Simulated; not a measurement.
Cold compression of CSO

```
CELL_PARAMETERS angstrom
3.29399 1.90179 2.02352
-3.29399 1.90179 2.02352
0.00000 -3.80357 2.02352
ATOMIC_POSITIONS crystal
C 0.79770 0.79770 0.79770
S 0.54100 0.54100 0.54100
O 0.99149 0.99149 0.99149
```

The base volume is that of a database entry, so it needn't be at zero pressure; the structure needn't be the stable phase, at rest or compressed.

Its volume is scaled at fixed shape and fractional positions.

Level of theory: DFT with PBE, scalar-relativistic, in the program; a Γ-centred 7×7×7 k mesh, Fermi–Dirac smearing of 0.03 eV, no spin polarisation. LAPW: all electrons, basis error target 1 meV/atom; PAW: frozen-core files, cutoff 420 eV; crystal datasets: all electrons, by PAW datasets that the program makes for each cell.

Energies are extrapolated to zero smearing and count from the unscaled cell; pressure is positive in compression; gaps take the mesh and a band path. No temperature or zero-point motion is included.

The structure type is held throughout; the real material can change phase at far lower pressure.

```json
{"V/V0": "1.00", "V (Å³/atom)": "25.35", "P LAPW (GPa)": "0.03", "ΔE LAPW (eV/atom)": "0.000", "P PAW − LAPW (GPa)": "0.05", "ΔE PAW − LAPW (meV/atom)": "0.0", "gap (eV)": "4.92"}
{"V/V0": "0.90", "V (Å³/atom)": "22.82", "P LAPW (GPa)": "8.23", "ΔE LAPW (eV/atom)": "0.060", "P PAW − LAPW (GPa)": "0.05", "ΔE PAW − LAPW (meV/atom)": "0.8", "gap (eV)": "5.16"}
{"V/V0": "0.65", "V (Å³/atom)": "16.48", "P LAPW (GPa)": "61.5", "ΔE LAPW (eV/atom)": "1.211", "P PAW − LAPW (GPa)": "0.04", "ΔE PAW − LAPW (meV/atom)": "1.9", "gap (eV)": "5.73"}
{"V/V0": "0.60", "V (Å³/atom)": "15.21", "P LAPW (GPa)": "84.4", "ΔE LAPW (eV/atom)": "1.784", "P PAW − LAPW (GPa)": "0.14", "ΔE PAW − LAPW (meV/atom)": "2.6", "gap (eV)": "?"}
```

(1) Give the missing entry: row "0.60", column "gap (eV)".

(2) From the table, what is the rise of the enthalpy H = E + pV up to the last row, and how stiff is the crystal between the last two rows?

(3) At the smallest volume, how far do crystal datasets lie from LAPW in pressure and in the largest force component?

(4) How do the Löwdin populations by LAPW change from the unscaled cell to the last row?

Results:

(1) 5.83.

(2) ΔH = 1.784 eV + (84.4 GPa × 15.21 Å³ − 0.03 GPa × 25.35 Å³) × 0.006242 eV/(GPa·Å³) = 9.79 eV/atom, of which pV makes 82 %. The mean bulk modulus there is −ΔP/Δln V = 286 GPa.

(3) crystal datasets: 0.00 GPa, 0.001 eV/Å, on a LAPW pressure of 84.4 GPa.

(4) C 2s 0.96 → 0.83, C 2p 2.75 → 2.96, S 3s 1.74 → 1.60, S 3p 4.14 → 4.18, O 2s 1.65 → 1.51, O 2p 4.57 → 4.66 electrons an atom. These are projections on the shells that the free atoms fill; 0.22 e a cell lies outside them at the start and 0.30 e at the end.

Run times: 9 timed runs behind this (inputs of 3 atoms) needed 2.7 s to 3 min of wall time each (median 28 s), on one thread of AMD EPYC 7R43 (Zen 3). Launch command: `dft run input.yaml --threads 1 --pin off --max-ram 3072MiB --backend cpu --events-out ev --progress --plain --runs-dir out`. The hosts were shared, and the program was a development build.
